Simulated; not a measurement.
Crystal: YbC2.

```
Yb C
1.0
    -1.90792    1.90792    3.21379
     1.90792   -1.90792    3.21379
     1.90792    1.90792   -3.21379
Yb C
1 2
Direct
  0.00000 0.00000 0.00000
  0.40192 0.40192 0.00000
  0.59808 0.59808 0.00000
```

The cell comes from a database or a generator and needn't be the stable form of this composition.

* Program: an electronic-structure code
* Task: relaxation of cell and atoms
* Functional: LDA
* Potentials or basis: built-in PAW
* Cutoff: 420 eV (not typed: the program's choice for these potentials)
* k mesh: 7 × 7 × 7
* Occupations: fermi-dirac, width 0.05 eV
* Spin: collinear spin, ferromagnetic start
* Starting moments: [1.0, 0.0, 0.0] μB

At the start: volume 15.60 Å³/atom.

Where does the relaxation end?

It ends after 9 steps and the volume is 12.82 Å³/atom (-17.8 %); space group I4/mmm (No. 139, to 0.05 Å); moment 0.12 μB per cell.

The path:
| step | energy change (eV) | largest force (eV/Å) | volume (Å³) |
| --- | --- | --- | --- |
| 1 | 0.0000 | 1.1224 | 46.79 |
| 2 | -0.3390 | 0.5619 | 41.14 |
| 3 | -0.3844 | 0.2576 | 37.60 |
| 4 | -0.3880 | 0.0072 | 37.85 |
| 5 | -0.3910 | 0.0093 | 38.56 |
| 6 | -0.3910 | 0.0019 | 38.60 |
| 7 | -0.3837 | 0.0090 | 38.60 |
| 8 | -0.3841 | 0.0009 | 38.46 |
| 9 | -0.3838 | 0.0006 | 38.46 |

Final structure:
```yaml
crystal:
  lattice:
    - [-1.78181, 1.78181, 3.02872]
    - [1.78181, -1.78181, 3.02872]
    - [1.78181, 1.78181, -3.02872]
  atoms:
    - { symbol: Yb, position: [0.00000, 0.00000, 0.00000] }
    - { symbol: C, position: [0.39473, 0.39473, 0.00000] }
    - { symbol: C, position: [0.60527, 0.60527, 0.00000] }
```

Caveat: the volume moved by over 15 %; the plane-wave basis is chosen anew once the cell has moved, so the energies of steps on either side of that aren't comparable; the pressure holds a Pulay correction of +0.3 GPa for the finite cutoff; without U or exact exchange the f levels are misplaced, which can shift volumes; the PAW data sets come from PBE, with cores solved anew for the run's functional, which leaves a small shift of forces and pressure; the starting moments weren't kept.

Timing: the LDA cell relaxation behind this (3 atoms in its input) needed 35 s on 2 threads of Arm Neoverse V2, with a peak memory of 0.38 GiB. The command was `dft run input.yaml --threads 2 --pin off --max-ram 5632MiB --backend cpu --events-out ev --progress --plain --runs-dir out`. The host was shared with other jobs. The program was a development build.
